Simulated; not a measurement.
A 3-atom cell of PtSeS (P3m1) from a materials database was relaxed with 3 functionals, cell and atoms free, the symmetry of the start kept (meshes: PBE-D3(BJ) 12×12×4, r2SCAN+rVV10 12×12×6, PBE-D4 12×12×6). No spin polarisation and no zero-point or thermal motion.

The r2SCAN+rVV10 result:
```cif
data_structure
_symmetry_space_group_name_H-M 'P3m1'
_symmetry_Int_Tables_number 156
_cell_length_a 3.6419
_cell_length_b 3.6419
_cell_length_c 5.1721
_cell_angle_alpha 90.000
_cell_angle_beta 90.000
_cell_angle_gamma 120.000
_cell_volume 59.41
loop_
_atom_site_label
_atom_site_type_symbol
_atom_site_symmetry_multiplicity
_atom_site_Wyckoff_symbol
_atom_site_fract_x
_atom_site_fract_y
_atom_site_fract_z
_atom_site_occupancy
Pt1 Pt 1 b 0.33333 0.66667 0.00794 1
Se1 Se 1 a 0.00000 0.00000 0.75170 1
S1 S 1 c 0.66667 0.33333 0.24036 1
```

The symmetry is P3m1 (No. 156, trigonal); a = 3.642 Å, c = 5.172 Å in the conventional setting, 19.80 Å³ an atom. Pt has 3 S at 2.42 Å and 3 Se at 2.49 Å; Se has 3 Pt at 2.49 Å; S has 3 Pt at 2.42 Å.

Problem. What lattice does PBE-D4 give?

Solution. a = 3.678 Å, c = 4.729 Å; the volume differs by -6.7 % from r2SCAN+rVV10's. Pt has 3 S at 2.43 Å and 3 Se at 2.50 Å; Se has 3 Pt at 2.50 Å; S has 3 Pt at 2.43 Å.

Problem. What lattice does PBE-D3(BJ) give?

Solution. a = 3.678 Å, c = 4.719 Å; the volume differs by -6.9 % from r2SCAN+rVV10's. Pt has 3 S at 2.43 Å and 3 Se at 2.50 Å; Se has 3 Pt at 2.50 Å; S has 3 Pt at 2.43 Å.

The cell is metallic with PBE-D3(BJ), PBE-D4, and these meshes limit the relaxed cells of a metal.

Wall time of the runs with 3 atoms in the input: PBE band structure, 6.5 s; PBE-D4 relaxation, 15 s; PBE-D3(BJ) relaxation, 25 s; r2SCAN+rVV10 relaxation, 89 s. They ran on 2 threads of Intel Xeon Platinum 8488C (Sapphire Rapids). Launch command: `dft run input.yaml --threads 2 --pin off --max-ram 2211MiB --backend cpu --events-out ev --progress --plain --runs-dir out`. The times give a sense of scale, and aren't a controlled comparison. The hosts were shared with other jobs. The program was a development build.
